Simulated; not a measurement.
## ScGeAu, single run

input.yaml:

```yaml
crystal:
  lattice:
    - [2.149176, 3.722482, 0.0]
    - [-2.149176, 3.722482, 0.0]
    - [0.0, 0.0, 6.830152]
  atoms:
    - { symbol: Sc, position: [0.0, 0.0, 0.0012] }
    - { symbol: Sc, position: [0.0, 0.0, 0.5012] }
    - { symbol: Ge, position: [0.3333, 0.3334, 0.298] }
    - { symbol: Ge, position: [0.6666, 0.6667, 0.798] }
    - { symbol: Au, position: [0.3333, 0.3334, 0.7] }
    - { symbol: Au, position: [0.6666, 0.6667, 0.2] }
  symmetry: { tolerance: 0.0003 }
kpoints:
  mp_grid: { grid: [8, 8, 4], shift: [0, 0, 0] }
magnetization:
  spin_polarized: false
scf:
  occupations: { method: fermi_dirac }
hamiltonian:
  pseudopotentials: { kind: paw }
  xc: r2scan
basis:
  ecutwfc: 500
output:
  forces: true
  stress: true
  eigenvalues: true
  write_density: true
  write_potential: true
  elf: true
  volumetric_format: npy
```

The command:

```bash
dft run input.yaml --threads 1 --pin off --max-ram 2560MiB --backend cpu --events-out ev --progress --plain --runs-dir out
```

Origin of the cell: a database entry, scaled a little.

The smearing width isn't typed, so it takes its default of 0.1 eV.

Output (shortened):

```
Warning: the atoms were moved onto the symmetric positions of the space group found under crystal.symmetry.tolerance 3.0e-4 (fractional; no operation is sought that the atoms, as they stand i […]
Pseudopotentials: kind: paw
Pseudopotential: Sc, paw, valence charge 11, recommended cutoff 500 eV (meta_gga), Sc.paw
Pseudopotential: Ge, paw, valence charge 14, recommended cutoff 500 eV (meta_gga), Ge.paw
Pseudopotential: Au, paw, valence charge 19, recommended cutoff 500 eV (meta_gga), Au.paw
Functional definition: r2SCAN
  exchange = r2scan_x(k0 = k0, k1 = k1, a1 = a1)
  correlation = r2scan_c
Crystal: 6 atoms, lattice volume = 109.286 Å³
Basis set: ecut = 500 eV, 2791 PW (Γ), exchange–correlation on 128×128×200 points (64 copies of the dense FFT grid, shifted against one another)
Bands: 53, of which v1, the nominal top of the filled ones, is band 44 counted from 1 (43 counted from 0)
[… 12 lines left out …]
Initial density: superposition of atomic densities (neutral atoms: chi_scale 0, normalization atom), corrected by the library's trained network
Functional: x = r2scan, c = r2scan; τ floored in thin density (d = 2e-4 eV/Å³)
SCF iter   1: F=—  HF=-39218.763261 eV  Δρ=1.71e-2  dr2=6.03e-1  dr2_τ=5.85e-2
SCF iter   2: F=—  HF=-39218.743700 eV  Δρ=4.27e-3  dr2=1.23e-2  dr2_τ=1.59e-2
SCF iter   3: F=—  HF=-39218.749848 eV  Δρ=2.34e-3  dr2=4.71e-3  dr2_τ=3.09e-4
SCF iter   4: F=—  HF=-39218.751790 eV  Δρ=5.17e-4  dr2=2.44e-4  dr2_τ=2.42e-5
SCF iter   5: F=—  HF=-39218.751926 eV  Δρ=1.68e-4  dr2=2.59e-5  dr2_τ=1.20e-6
SCF iter   6: F=—  HF=-39218.751959 eV  Δρ=7.81e-5  dr2=7.18e-6  dr2_τ=8.04e-7
SCF iter   7: F=—  HF=-39218.751964 eV  Δρ=2.58e-5  dr2=8.76e-7  dr2_τ=3.06e-8
SCF iter   8: F=—  HF=-39218.751966 eV  Δρ=7.62e-6  dr2=1.08e-7  dr2_τ=4.14e-9
SCF iter   9: F=-39218.751966 eV  HF=-39218.751966 eV  Δρ=1.60e-6  dr2=2.90e-9  dr2_τ=2.09e-10
SCF 1 converged in 9 iterations: F = -39218.751966 eV  dr2 = 2.90e-9
SCF converged after 9 iterations
Free energy (F): -39218.751966 eV
Harris-Foulkes:  -39218.751966 eV  (|F-HF|=8.59e-10)
Internal energy: -39218.722274 eV  (E = F + TS)
E sigma→0 (E₀):  -39218.737120 eV
Entropy (-TS):   -0.029692 eV (-4.949 meV/atom)
Fermi energy:    15.403836 eV
--- Per-component energies (eV) ---
  E_band       = -1089.876419
  E_kinetic    = 1959.451380
  E_local      = -10040.822888  (includes V_loc(G=0)·N_el)
  E_nonlocal   = 1146.393451
  E_hartree    = 4230.244631
  E_xc         = -782.336094
  E_vxc        = -1045.385389  (∫ρ·V_xc dr)
  E_paw        = -25454.978587  (= ΣΔE_a)
  E_vpaw       = -1639.976986  (= ΣTr[D̂ρ^β])
  E_aug_tail   = 0.001423  (compensation charges beyond the density's cutoff)
  E_vtau       = 69.972603  (kinetic-family band-sum trace: ∫τ·v_τ [+ j·A + Jᵃ·Aᵃ] dr)
  E_ewald      = -10273.674427
  E_core_change = -3.001163  (= ΣΔE_core)
  E_smearing   = -0.029692  (= −TS)
  Σ components = -39218.751966   (vs F -39218.751966, Δ=0.00e0)
--- Forces (eV/Å), atoms counted from 1 ---
  atom   1  Sc    -0.000000    -0.000000     0.009703
  atom   2  Sc     0.000000     0.000000     0.009703
  atom   3  Ge     0.000000     0.000000     0.061700
  atom   4  Ge     0.000000    -0.000000     0.061700
  atom   5  Au     0.000000    -0.000000    -0.071430
  atom   6  Au    -0.000000     0.000000    -0.071430
  max |Σ_I F_I| component: 5.45e-5 eV/Å
--- Stress (GPa, compression-positive) ---
        2.706816      -0.000000       0.000000
       -0.000000       2.706816       0.000000
        0.000000       0.000000       2.539880
  P = ⅓ Tr σ = 2.6512 GPa (26.512 kbar)
```

Caveats: no spin-orbit coupling, though heavy elements are present.

The run took 19 s of wall time on 1 CPU thread(s) of a shared host, from the program's own first density.
